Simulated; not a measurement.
# NaNbO3: Ti on a Na site, part 2 of 3

What does a Ti on a Na site cost in NaNbO3, and how do its neighbours move? It is set in a cell of 40 host atoms.

DFT PBE, scalar-relativistic, plane waves, PAW.

## Step 8: Reference: the perfect crystal in the supercell

Contents of input.yaml:

```yaml
crystal:
  lattice:
    - [-7.9524313365, 0.0, 0.0]
    - [0.0, 7.9524313365, 0.0]
    - [0.0, 0.0, -7.9524313365]
  atoms:
    - { symbol: Na, position: [0.0, 0.5, 0.5] }
    - { symbol: Na, position: [0.0, 0.5, 1.0] }
    - { symbol: Na, position: [0.0, 0.0, 0.5] }
    - { symbol: Na, position: [0.0, 0.0, 1.0] }
    - { symbol: Na, position: [0.5, 0.5, 0.5] }
    - { symbol: Na, position: [0.5, 0.5, 1.0] }
    - { symbol: Na, position: [0.5, 0.0, 0.5] }
    - { symbol: Na, position: [0.5, 0.0, 1.0] }
    - { symbol: Nb, position: [0.25, 0.25, 0.25] }
    - { symbol: Nb, position: [0.25, 0.25, 0.75] }
    - { symbol: Nb, position: [0.25, 0.75, 0.25] }
    - { symbol: Nb, position: [0.25, 0.75, 0.75] }
    - { symbol: Nb, position: [0.75, 0.25, 0.25] }
    - { symbol: Nb, position: [0.75, 0.25, 0.75] }
    - { symbol: Nb, position: [0.75, 0.75, 0.25] }
    - { symbol: Nb, position: [0.75, 0.75, 0.75] }
    - { symbol: O, position: [0.25, 0.25, 0.0] }
    - { symbol: O, position: [0.25, 0.25, 0.5] }
    - { symbol: O, position: [0.25, 0.75, 0.0] }
    - { symbol: O, position: [0.25, 0.75, 0.5] }
    - { symbol: O, position: [0.75, 0.25, 0.0] }
    - { symbol: O, position: [0.75, 0.25, 0.5] }
    - { symbol: O, position: [0.75, 0.75, 0.0] }
    - { symbol: O, position: [0.75, 0.75, 0.5] }
    - { symbol: O, position: [0.0, 0.25, 0.25] }
    - { symbol: O, position: [0.0, 0.25, 0.75] }
    - { symbol: O, position: [0.0, 0.75, 0.25] }
    - { symbol: O, position: [0.0, 0.75, 0.75] }
    - { symbol: O, position: [0.5, 0.25, 0.25] }
    - { symbol: O, position: [0.5, 0.25, 0.75] }
    - { symbol: O, position: [0.5, 0.75, 0.25] }
    - { symbol: O, position: [0.5, 0.75, 0.75] }
    - { symbol: O, position: [0.25, 0.5, 0.25] }
    - { symbol: O, position: [0.25, 0.5, 0.75] }
    - { symbol: O, position: [0.25, 0.0, 0.25] }
    - { symbol: O, position: [0.25, 0.0, 0.75] }
    - { symbol: O, position: [0.75, 0.5, 0.25] }
    - { symbol: O, position: [0.75, 0.5, 0.75] }
    - { symbol: O, position: [0.75, 0.0, 0.25] }
    - { symbol: O, position: [0.75, 0.0, 0.75] }
basis:
  ecutwfc: 420
  xc_grid: 2
kpoints:
  mp_grid: { grid: [2, 2, 2], shift: [0.5, 0.5, 0.5] }
hamiltonian:
  xc: pbe
scf:
  occupations: { method: gaussian, width: 0.01 }
output:
  forces: true
  stress: true
  eigenvalues: true
```

Launch:

```console
dft run input.yaml --threads 4 --pin off --max-ram 6144MiB --backend cpu --events-out ev --progress --plain --runs-dir out
```

The log of the run, shortened:

```text
Warning: RAYON_NUM_THREADS=4 ignored (pool sized by the plan → 4); use --threads N
[...]
Pseudopotentials: kind: paw
Pseudopotential: Na, paw, valence charge 9, recommended cutoff 420 eV (normal), Na.paw
Pseudopotential: Nb, paw, valence charge 13, recommended cutoff 420 eV (normal), Nb.paw
Pseudopotential: O, paw, valence charge 6, recommended cutoff 420 eV (normal), O.paw
Functional definition: PBE
[...]
Crystal: 40 atoms, lattice volume = 502.921 Å³
[...]
  atom   4  Na     0.00000000    -0.00000000    -0.00000000
  atom   5  Na    -0.00000000     0.00000000    -0.00000000
  atom   6  Na    -0.00000000     0.00000000     0.00000000
  atom   7  Na    -0.00000000    -0.00000000    -0.00000000
  atom   8  Na     0.00000000    -0.00000000    -0.00000000
[...]
--- Stress (GPa, compression-positive) ---
       -0.028048      -0.000000       0.000000
        0.000000      -0.028048      -0.000000
       -0.000000       0.000000      -0.028048
  P = ⅓ Tr σ = -0.0280 GPa (-0.280 kbar)
--- Band table (eV) ---
[...]
```

It took 2.6 s on 4 threads of Intel Xeon Platinum 8259CL at 2.50GHz (Skylake/Cascade Lake), shared host; peak memory 0.86 GiB.

The supercell's rows, in vectors of the relaxed cell: -2 0 0; 0 2 0; 0 0 -2.

## Step 9: Making the defect

The atom at (0.000, 0.500, 0.500) of the supercell is replaced. The other atoms start on their ideal sites. Its neighbours are 12 O at 2.81 Å.

## Step 10: Relaxation at the host's cell

Changes to input.yaml since step 8:

```diff
@@ -6,3 +6,3 @@
   atoms:
-    - { symbol: Na, position: [0.0, 0.5, 0.5] }
+    - { symbol: Ti, position: [0.0, 0.5, 0.5], spin: 2.0 }
     - { symbol: Na, position: [0.0, 0.5, 1.0] }
@@ -46,2 +46,13 @@
     - { symbol: O, position: [0.75, 0.0, 0.75] }
+  host:
+    lattice:
+      - [3.9762156682, 0.0, 0.0]
+      - [0.0, 3.9762156682, 0.0]
+      - [0.0, 0.0, 3.9762156682]
+    atoms:
+      - { symbol: Na, position: [0.0, 0.0, 0.0] }
+      - { symbol: Nb, position: [0.5, 0.5, 0.5] }
+      - { symbol: O, position: [0.5, 0.5, 0.0] }
+      - { symbol: O, position: [0.0, 0.5, 0.5] }
+      - { symbol: O, position: [0.5, 0.0, 0.5] }
 basis:
@@ -57,3 +68,15 @@
   forces: true
-  stress: true
+  stress: false
   eigenvalues: true
+  populations: true
+  charged_corrections: { defect_position: [0.0, 0.5, 0.5] }
+  write_density: true
+  write_potential: true
+  elf: true
+  volumetric_format: npy
+magnetization:
+  spin_polarized: true
+relax:
+  adjacent_minimum: "off"
+  f_tol: 0.025
+  max_steps: 45
```

Launch:

```console
dft run input.yaml --threads 4 --pin off --max-ram 6144MiB --backend cpu --events-out ev --progress --plain --runs-dir out
```

The log of the run, shortened:

```text
Warning: RAYON_NUM_THREADS=4 ignored (pool sized by the plan → 4); use --threads N
[...]
Pseudopotentials: kind: paw
Pseudopotential: Ti, paw, valence charge 12, recommended cutoff 420 eV (normal), Ti.paw
Pseudopotential: Na, paw, valence charge 9, recommended cutoff 420 eV (normal), Na.paw
Pseudopotential: Nb, paw, valence charge 13, recommended cutoff 420 eV (normal), Nb.paw
Pseudopotential: O, paw, valence charge 6, recommended cutoff 420 eV (normal), O.paw
[...]
relax step   3: F+E_penalty+E_count = -62978.65446579 eV  Δ(F+E_penalty+E_count) = -4.287e-3 eV  max|allowed force component| = 3.438e-2 eV/Å  Δτ_max = 0.0097 Å  (10 SCF iters, accepted)
[...]
spin=Collinear: Resta preconditioning applied to the charge; magnetization (m = ρ↑ − ρ↓) channel mixes plain (no charge-response kernel on spin).
[...]
SCF iter   8: F=-62978.654893 eV  HF=-62978.654894 eV  |F-HF|=7.65e-8  |Δ(HF+E_count)|=   1.87e-8  Δρ=2.38e-6 (↑2.38e-6 ↓4.90e-7)  dr2=8.33e-8  dr2_m=5.73e-9  M=3.000 μB ∫|m|=3.257 μB  β_m=0.93  ethr=5.80e-12  ⟨swp⟩=9.0  Hψ=2278  notcnv=0
```

## Step 11: The log goes on: Ti on a Na site (a), charge +0, atoms relaxed at the host's cell

Output, continued:

```text
SCF iter   9: F=-62978.654894 eV  HF=-62978.654894 eV  |F-HF|=4.67e-9  |Δ(HF+E_count)|=   6.18e-9  Δρ=6.07e-7 (↑6.07e-7 ↓7.96e-8)  dr2=5.12e-9  dr2_m=3.68e-10  M=3.000 μB ∫|m|=3.257 μB  ethr=5.80e-12  ⟨swp⟩=5.0  Hψ=1793  notcnv=0
SCF 4 converged in 9 iterations: F = -62978.654894 eV  dr2 = 5.12e-9
relax step   4: F+E_penalty+E_count = -62978.65489354 eV  Δ(F+E_penalty+E_count) = -4.277e-4 eV  max|allowed force component| = 5.678e-4 eV/Å  Δτ_max = 0.0016 Å  (9 SCF iters, accepted)
SCF converged after 9 iterations
Magnetization: 3.0000 μB (163.0000 up, 160.0000 down)
Absolute magnetization: 3.2565 μB (∫|ρ↑−ρ↓|, with the PAW one-centre terms)
Spin contamination: 0.0090 ħ² per cell (⟨S²⟩ above its minimum at these occupations)
Per-site moments (μB) at R_I (Å): [(1.6186496394620304, 1.1287240989032008), (0.0007854071792530033, 1.1512314106354165), (0.000785407179253242, 1.1512314106354165), (0.0010727714821387492, 1.159820307323921), (0.0007854071792529032, 1.151231410635417), (0.0010727714821385328, 1.1598203073239217), (0.0010727714821388134, 1.159820307323922), (0.000823628694978953, 1.1683460659103966), (0.07233100377720833, 0.819695873095864), (0.07233100377720827, 0.8196958730958636), (0.07233100377720825, 0.8196958730958636), (0.07233100377720823, 0.8196958730958636), (0.07233100377720819, 0.819695873095864), (0.07233100377720812, 0.8196958730958636), (0.0723310037772083, 0.8196958730958636), (0.07233100377720832, 0.8196958730958636), (-0.00408952267212267, 0.8196958730958636), (-0.0047621174151165225, 0.8211568049913571), (-0.004089522672122605, 0.8196958730958636), (-0.004762117415116377, 0.8211568049913571), (-0.004089522672122663, 0.8196958730958636), (-0.00476211741511644, 0.8211568049913571), (-0.004089522672122617, 0.8196958730958636), (-0.004762117415116526, 0.8211568049913571), (-0.0047621174151164705, 0.8211568049913563), (-0.004762117415116462, 0.8211568049913563), (-0.004762117415116405, 0.8211568049913563), (-0.004762117415116458, 0.8211568049913563), (-0.00408952267212272, 0.8196958730958642), (-0.004089522672122773, 0.8196958730958642), (-0.004089522672122655, 0.8196958730958642), (-0.004089522672122622, 0.8196958730958642), (-0.004762117415116245, 0.8211568049913571), (-0.004762117415116414, 0.8211568049913571), (-0.004089522672122348, 0.8196958730958636), (-0.004089522672122352, 0.8196958730958636), (-0.004762117415116401, 0.8211568049913571), (-0.004762117415116466, 0.8211568049913571), (-0.004089522672122362, 0.8196958730958636), (-0.0040895226721223525, 0.8196958730958636)]
Free energy (F): -62978.654894 eV
Harris-Foulkes:  -62978.654894 eV  (|F-HF|=4.67e-9)
Internal energy: -62978.654894 eV  (E = F + TS)
E sigma→0 (E₀):  -62978.654894 eV
Fermi energy:    9.903941 eV
--- Per-component energies (eV) ---
  E_band       = -3020.745455
  E_kinetic    = 8473.493300
  E_local      = -24997.398614  (includes V_loc(G=0)·N_el)
  E_nonlocal   = 2880.500111
  E_hartree    = 8607.862851
  E_xc         = -3552.055711
  E_vxc        = -4442.860190  (∫ρ·V_xc dr)
  E_paw        = -31256.744025  (= ΣΔE_a)
  E_vpaw       = -2150.264509  (= ΣTr[D̂ρ^β])
  E_aug_tail   = 0.057956  (compensation charges beyond the density's cutoff)
  E_ewald      = -23134.370762
  E_smearing   = -0.000000  (= −TS)
  E_closure    = -0.000000  (closes the sum)
  Σ components = -62978.654894   (vs F -62978.654894, Δ=0.00e0)
--- Forces (eV/Å), atoms counted from 1 ---
  atom   1  Ti    -0.00000000     0.00000000     0.00000000
  atom   2  Na     0.00000000     0.00000000    -0.00000000
  atom   3  Na     0.00000000    -0.00000000    -0.00000000
  atom   4  Na     0.00000000     0.00000000     0.00000000
  atom   5  Na     0.00000000     0.00000000     0.00000000
  atom   6  Na     0.00000000     0.00000000    -0.00000000
  atom   7  Na     0.00000000     0.00000000     0.00000000
  atom   8  Na     0.00000000    -0.00000000    -0.00000000
  atom   9  Nb    -0.00040970    -0.00040970     0.00040970
  atom  10  Nb    -0.00040970    -0.00040970    -0.00040970
  atom  11  Nb    -0.00040970     0.00040970     0.00040970
  atom  12  Nb    -0.00040970     0.00040970    -0.00040970
  atom  13  Nb     0.00040970    -0.00040970     0.00040970
  atom  14  Nb     0.00040970    -0.00040970    -0.00040970
  atom  15  Nb     0.00040970     0.00040970     0.00040970
  atom  16  Nb     0.00040970     0.00040970    -0.00040970
  atom  17  O      0.00020216     0.00020216     0.00000000
  atom  18  O      0.00056779     0.00056779    -0.00000000
  atom  19  O      0.00020216    -0.00020216     0.00000000
  atom  20  O      0.00056779    -0.00056779     0.00000000
  atom  21  O     -0.00020216     0.00020216     0.00000000
  atom  22  O     -0.00056779     0.00056779     0.00000000
  atom  23  O     -0.00020216    -0.00020216    -0.00000000
  atom  24  O     -0.00056779    -0.00056779     0.00000000
  atom  25  O      0.00000000     0.00056779    -0.00056779
  atom  26  O     -0.00000000     0.00056779     0.00056779
  atom  27  O      0.00000000    -0.00056779    -0.00056779
  atom  28  O      0.00000000    -0.00056779     0.00056779
  atom  29  O     -0.00000000     0.00020216    -0.00020216
  atom  30  O      0.00000000     0.00020216     0.00020216
  atom  31  O      0.00000000    -0.00020216    -0.00020216
  atom  32  O     -0.00000000    -0.00020216     0.00020216
  atom  33  O      0.00056779     0.00000000    -0.00056779
  atom  34  O      0.00056779     0.00000000     0.00056779
  atom  35  O      0.00020216    -0.00000000    -0.00020216
  atom  36  O      0.00020216    -0.00000000     0.00020216
  atom  37  O     -0.00056779    -0.00000000    -0.00056779
  atom  38  O     -0.00056779    -0.00000000     0.00056779
  atom  39  O     -0.00020216     0.00000000    -0.00020216
  atom  40  O     -0.00020216     0.00000000     0.00020216
  max |Σ_I F_I| component: 1.41e-18 eV/Å
--- Band table (eV) ---
[... 2 lines left out ...]
--- Relaxed structure (4 steps of the walk, 4 accepted, 0 SCFs on fresh bases) ---
  F+E_penalty+E_count = -62978.65489354 eV   max|allowed force component| = 5.678e-4 eV/Å
  atoms:
    - { symbol: Ti, position: [4.6450079562735104e-20, 0.5000000000000001, 0.5000000000000001] }
    - { symbol: Na, position: [4.645007956273359e-20, 0.5000000000000001, 1.0000000000000002] }
    - { symbol: Na, position: [4.6450079562733594e-20, 3.886905591476825e-20, 0.5000000000000001] }
    - { symbol: Na, position: [4.6450079562734334e-20, 3.8869055914768474e-20, 1.0000000000000002] }
    - { symbol: Na, position: [0.5000000000000001, 0.5000000000000001, 0.5000000000000001] }
    - { symbol: Na, position: [0.5000000000000001, 0.5000000000000001, 1.0000000000000002] }
    - { symbol: Na, position: [0.5000000000000001, 3.8869055914768534e-20, 0.5000000000000001] }
    - { symbol: Na, position: [0.5000000000000001, 3.88690559147687e-20, 1.0000000000000002] }
    - { symbol: Nb, position: [0.2501372315372613, 0.24986276846273875, 0.24986276846273875] }
    - { symbol: Nb, position: [0.2501372315372613, 0.24986276846273875, 0.7501372315372614] }
    - { symbol: Nb, position: [0.2501372315372613, 0.7501372315372614, 0.24986276846273875] }
    - { symbol: Nb, position: [0.2501372315372613, 0.7501372315372614, 0.7501372315372614] }
    - { symbol: Nb, position: [0.7498627684627389, 0.24986276846273875, 0.24986276846273875] }
    - { symbol: Nb, position: [0.7498627684627389, 0.24986276846273875, 0.7501372315372614] }
    - { symbol: Nb, position: [0.7498627684627389, 0.7501372315372614, 0.24986276846273875] }
    - { symbol: Nb, position: [0.7498627684627389, 0.7501372315372614, 0.7501372315372614] }
    - { symbol: O, position: [0.24815541241367958, 0.2518445875863205, -2.93122263142955e-20] }
    - { symbol: O, position: [0.24330381509481505, 0.256696184905185, 0.5000000000000001] }
    - { symbol: O, position: [0.24815541241367958, 0.7481554124136796, -2.931222631429549e-20] }
    - { symbol: O, position: [0.24330381509481505, 0.7433038150948151, 0.5000000000000001] }
    - { symbol: O, position: [0.7518445875863208, 0.2518445875863205, -2.931222631429551e-20] }
    - { symbol: O, position: [0.7566961849051851, 0.256696184905185, 0.5000000000000001] }
    - { symbol: O, position: [0.7518445875863208, 0.7481554124136796, -2.9312226314295507e-20] }
    - { symbol: O, position: [0.7566961849051851, 0.7433038150948151, 0.5000000000000001] }
    - { symbol: O, position: [4.6450079562732853e-20, 0.256696184905185, 0.256696184905185] }
    - { symbol: O, position: [4.645007956273284e-20, 0.256696184905185, 0.7433038150948151] }
    - { symbol: O, position: [4.645007956273302e-20, 0.7433038150948151, 0.256696184905185] }
    - { symbol: O, position: [4.6450079562733106e-20, 0.7433038150948151, 0.7433038150948151] }
    - { symbol: O, position: [0.5000000000000001, 0.2518445875863205, 0.2518445875863205] }
    - { symbol: O, position: [0.5000000000000001, 0.2518445875863205, 0.7481554124136796] }
    - { symbol: O, position: [0.5000000000000001, 0.7481554124136796, 0.2518445875863205] }
    - { symbol: O, position: [0.5000000000000001, 0.7481554124136796, 0.7481554124136796] }
    - { symbol: O, position: [0.24330381509481505, 0.5000000000000001, 0.256696184905185] }
    - { symbol: O, position: [0.24330381509481505, 0.5000000000000001, 0.7433038150948151] }
    - { symbol: O, position: [0.24815541241367958, 3.8869055914768504e-20, 0.2518445875863205] }
    - { symbol: O, position: [0.24815541241367958, 3.8869055914768534e-20, 0.7481554124136796] }
    - { symbol: O, position: [0.7566961849051851, 0.5000000000000001, 0.256696184905185] }
    - { symbol: O, position: [0.7566961849051851, 0.5000000000000001, 0.7433038150948151] }
    - { symbol: O, position: [0.7518445875863208, 3.886905591476844e-20, 0.2518445875863205] }
    - { symbol: O, position: [0.7518445875863208, 3.8869055914768456e-20, 0.7481554124136796] }
--- Löwdin populations: 40 sites ---
  site symbol       q [e]    m [muB]
     0     Ti     10.7400     1.8973
     1     Na      8.2263     0.0040
     2     Na      8.2263     0.0040
     3     Na      8.2189     0.0027
     4     Na      8.2263     0.0040
     5     Na      8.2189     0.0027
     6     Na      8.2189     0.0027
     7     Na      8.2174     0.0022
     8     Nb     11.5750     0.1501
     9     Nb     11.5750     0.1501
    10     Nb     11.5750     0.1501
    11     Nb     11.5750     0.1501
    12     Nb     11.5750     0.1501
    13     Nb     11.5750     0.1501
    14     Nb     11.5750     0.1501
    15     Nb     11.5750     0.1501
    16      O      6.6999    -0.0058
    17      O      6.6945    -0.0064
    18      O      6.6999    -0.0058
    19      O      6.6945    -0.0064
    20      O      6.6999    -0.0058
    21      O      6.6945    -0.0064
    22      O      6.6999    -0.0058
    23      O      6.6945    -0.0064
    24      O      6.6945    -0.0064
    25      O      6.6945    -0.0064
    26      O      6.6945    -0.0064
    27      O      6.6945    -0.0064
    28      O      6.6999    -0.0058
    29      O      6.6999    -0.0058
    30      O      6.6999    -0.0058
    31      O      6.6999    -0.0058
    32      O      6.6945    -0.0064
    33      O      6.6945    -0.0064
    34      O      6.6999    -0.0058
    35      O      6.6999    -0.0058
    36      O      6.6945    -0.0064
    37      O      6.6945    -0.0064
    38      O      6.6999    -0.0058
    39      O      6.6999    -0.0058
  spilling = 0.004256 (of n_electrons = 323.000000)
```

Wall time 27 s (4 threads of Intel Xeon Platinum 8259CL at 2.50GHz (Skylake/Cascade Lake), shared host); peak memory 1.3 GiB.

Step by step:

| step | energy from step 1 (eV/cell) | largest force component (eV/Å) |
| --- | --- | --- |
| 1 | 0.0000 | 0.4797 |
| 2 | -0.2546 | 0.0435 |
| 3 | -0.2589 | 0.0344 |
| 4 | -0.2593 | 0.0006 |

Step 1 is the start.

The largest move, 0.08 Å, is shared by several atoms, O22 among them.

The cell's moment is 3.00 μB; within the atoms' spheres the largest parts sit on Ti1 (1.62).

The maps below use the cell's axes, with the origin moved to put the defect at the centre.

Density in a lattice plane of the grid's cell (edges 7.95 and 7.95 Å, at 0.500 of the third edge), which holds Ti and Na and O.

Ten even steps from ' ' (0.02 e/Å³) to '@' (20.72 e/Å³):
```
==::                  ::==::                  ::
                                                
                                                
            ....                  ....          
          ::--::                  ::--::        
          ..::..                  ..::..        
                                                
                                                
==::                  ::--::                  ::
@@++                ..======..                ++
==::                  ::--::                  ::
                                                
                                                
          ..::..                  ..::..        
          ::--::                  ::--::        
            ....                  ....          
                                                
                                                
==::                  ::==::                  ::
@@++                  ++@@++                  ++
```
Columns run along the first of these edges and rows up along the second, over one cell in 24 and 20 even steps from the bottom left corner. Atoms in the plane (fractional): Ti at (0.50, 0.50), Na at (0.50, 1.00), Na at (0.00, 0.50), Na at (0.00, 1.00), O at (0.74, 0.26), O at (0.74, 0.74), O at (0.26, 0.26), O at (0.26, 0.74).

ELF in the same plane.

Ten even steps from '0' (0.00) to '9' (0.84):
```
675000000057675000000057
530012331003430013321003
000268887300000378886200
001589999610001699998510
001698269720002796289610
001699799610001699799610
000379997301410379997300
430013431016961013431003
675000001367676310000057
156000002894049820000065
675000001367676310000057
430013431016961013431003
000379997301410379997300
001699799610001699799610
001698269720002796289610
001589999610001699998510
000268887300000378886200
530012331003430013321003
675000000057675000000057
156000000065156000000065
```
Columns run along the first of these edges and rows up along the second, over one cell in 24 and 20 even steps from the bottom left corner. Atoms in the plane (fractional): Ti at (0.50, 0.50), Na at (0.50, 1.00), Na at (0.00, 0.50), Na at (0.00, 1.00), O at (0.74, 0.26), O at (0.74, 0.74), O at (0.26, 0.26), O at (0.26, 0.74).

Both are smooth fields of the valence electrons: close to the nuclei they are not physical.

Spin density (up less down) in a lattice plane of the grid's cell (edges 7.95 and 7.95 Å, at 0.500 of the third edge), which holds Ti and Na and O.

Ten even steps from '0' (-0.01 e/Å³) to '9' (1.59 e/Å³):
```
000000000000000000000000
000000000000000000000000
000000000000000000000000
000000000000000000000000
000000000000000000000000
000000000000000000000000
000000000000000000000000
000000000001310000000000
000000000013731000000000
000000000157975100000000
000000000013731000000000
000000000001310000000000
000000000000000000000000
000000000000000000000000
000000000000000000000000
000000000000000000000000
000000000000000000000000
000000000000000000000000
000000000000000000000000
000000000000000000000000
```
Columns run along the first of these edges and rows up along the second, over one cell in 24 and 20 even steps from the bottom left corner. Atoms in the plane (fractional): Ti at (0.50, 0.50), Na at (0.50, 1.00), Na at (0.00, 0.50), Na at (0.00, 1.00), O at (0.74, 0.26), O at (0.74, 0.74), O at (0.26, 0.26), O at (0.26, 0.74).

Outside the cores ELF peaks at 0.83 in the shell around O, 0.6 Å from O.

[end of part 2 of 3]
